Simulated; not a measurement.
Space group Pm-3m (No. 221). a = 4.652 Å, b = 4.652 Å, c = 4.652 Å, α = 90.00°, β = 90.00°, γ = 90.00°
```tsv
atom	site	symmetry	x	y	z
Y	1a	m-3m	0.0000	0.0000	0.0000
In	3c	4/mm.m	0.0000	0.5000	0.5000
```

Equation of state of this YIn₃ structure (not necessarily the ground state), with shape and atoms relaxed at each volume where symmetry leaves them free. It has no gap at any of these volumes. All numbers below come from DFT PBE, scalar-relativistic, plane waves, PAW.

Settings: cutoff 420 eV, Γ-centred mesh 10×10×10 on the computed 4-atom cell, Gaussian smearing of 0.10 eV; no spin polarisation.

| V (Å³/atom) | E − E(largest V) (meV/atom) | P (GPa) |
| --- | --- | --- |
| 22.145 | 41.95 | 9.32 |
| 22.900 | 5.34 | 6.36 |
| 23.655 | -18.50 | 3.87 |
| 24.410 | -31.59 | 1.77 |
| 25.165 | -35.59 | 0.00 |
| 25.920 | -31.90 | -1.50 |
| 26.675 | -21.79 | -2.76 |
| 27.681 | 0.00 | -4.13 |

Question: Fit a third-order Birch–Murnaghan equation to E(V).

Answer: V0 = 25.16 Å³/atom, B0 = 54 GPa, B0' = 4.7.

Time and hardware: 8 of the runs behind this (inputs of 4 atoms) took 6.7 to 62 s of wall time each (median 7.5 s), on one thread of Intel Xeon Platinum 8488C (Sapphire Rapids), where recorded. Some hosts were shared with other jobs. The program was a development build.
